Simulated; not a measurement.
Wanted: the native input for a run.

| Item | Value |
| --- | --- |
| Task | relaxation of cell and atoms |
| Functional | LDA |
| Potentials or basis | built-in PAW |
| Cutoff | 420 eV (not typed: the program's choice for these potentials) |
| k mesh | 8 × 8 × 4 |
| Occupations | fermi-dirac, width 0.05 eV |
| Spin | no spin polarisation |

The system is NbTe2.

```
Te Nb
1.0
     3.72046    0.00000    0.00000
    -1.86023    3.22202    0.00000
     0.00000    0.00000    7.14827
Te Nb
2 1
Direct
  0.33333 0.66667 0.25437
  0.66667 0.33333 0.74563
  0.00000 0.00000 0.00000
```

Measurements of this composition are mostly on another form, of space group No. 12.

These files were run (other wordings do the same):

input.yaml

```yaml
crystal:
  lattice:
    - [3.7204640793, 0.0, 0.0]
    - [-1.8602320396, 3.2220164065, 0.0]
    - [0.0, 0.0, 7.1482664684]
  atoms:
    - { symbol: Te, position: [0.3333333333, 0.6666666667, 0.25436777] }
    - { symbol: Te, position: [0.6666666667, 0.3333333333, 0.74563223] }
    - { symbol: Nb, position: [0.0, 0.0, 0.0] }
hamiltonian:
  xc: lda
  pseudopotentials: { kind: paw }
kpoints:
  mp_grid: { grid: [8, 8, 4] }
scf:
  occupations: { method: fermi_dirac, width: 0.05 }
output:
  forces: true
  stress: true
  eigenvalues: true
  write_density: true
  write_potential: true
  elf: true
  volumetric_format: npy
relax:
  f_tol: 0.01
  max_steps: 40
  cell: { stress_tol: 0.05 }
```

Potentials or basis: built-in PAW.

Command:

```console
$ dft run input.yaml --threads 2 --pin off --max-ram 5632MiB --backend cpu --events-out ev --progress --plain --runs-dir out
```

It gave:

```json
{
 "Relaxed volume": "24.86 Å³/atom",
 "Relaxed cell": "a = 3.609 Å, b = 3.609 Å, c = 6.611 Å, α = 90.00°, β = 90.00°, γ = 120.00°",
 "Space group after relaxing (to 0.05 Å)": "P-3m1 (No. 164)",
 "Energy gained by relaxing": "52.2 meV/atom",
 "Ionic steps": "7",
 "Pressure after relaxing": "0.0 GPa",
 "Band gap on the k mesh": "none (metal or under the smearing width)"
}
```

Caveat: the plane-wave basis is chosen anew once the cell has moved, so the energies of steps on either side of that aren't comparable; the PAW data sets come from PBE, with cores solved anew for the run's functional, which leaves a small shift of forces and pressure.

Run time: 15 s on 2 threads of Intel(R) Xeon(R) 6975P-C (Granite Rapids), with other jobs on the host, peak memory 0.45 GiB.
